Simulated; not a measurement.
TiAu:

```
CELL_PARAMETERS angstrom
3.25400 0.00000 0.00000
0.00000 3.25400 0.00000
0.00000 0.00000 3.25400
ATOMIC_POSITIONS crystal
Au 0.00000 0.00000 0.00000
Ti 0.50000 0.50000 0.50000
```

Measurements of this composition are mostly on another form, of space group No. 51.

* Program: an electronic-structure code
* Task: relaxation of cell and atoms
* Functional: LDA
* Potentials or basis: built-in PAW
* Cutoff: 420 eV (not typed: the program's choice for these potentials)
* k mesh: 8 × 8 × 8
* Occupations: fermi-dirac, width 0.05 eV
* Spin: no spin polarisation

At the start: volume 17.23 Å³/atom.

**Question.** Where does the relaxation end?

**Answer.** It ends after 5 steps and the volume is 16.20 Å³/atom (-6.0 %); space group Pm-3m (No. 221, to 0.05 Å).

The path:
| step | energy change (eV) | largest force (eV/Å) | volume (Å³) |
| --- | --- | --- | --- |
| 1 | 0.0000 | 0.0000 | 34.46 |
| 2 | -0.0612 | 0.0000 | 32.71 |
| 3 | -0.0628 | 0.0000 | 32.36 |
| 4 | -0.0628 | 0.0000 | 32.40 |
| 5 | -0.0623 | 0.0000 | 32.40 |

Final structure:
```xyz
2
Lattice="3.1880 0.0000 0.0000 0.0000 3.1880 0.0000 0.0000 0.0000 3.1880" Properties=species:S:1:pos:R:3 pbc="T T T"
Au    0.0000    0.0000    0.0000
Ti    1.5940    1.5940    1.5940
```

Caveat: the plane-wave basis is chosen anew once the cell has moved, so the energies of steps on either side of that aren't comparable; the PAW data sets come from PBE, with cores solved anew for the run's functional, which leaves a small shift of forces and pressure.

Run time: the LDA cell relaxation behind this (2 atoms in its input) took 12 s of wall time on 2 threads of Intel Xeon at 2.5 GHz (Skylake/Cascade Lake), with a peak memory of 0.35 GiB. Command: `dft run input.yaml --threads 2 --pin off --max-ram 5632MiB --backend cpu --events-out ev --progress --plain --runs-dir out`. The host was shared, so the time is rough. The program was a development build.
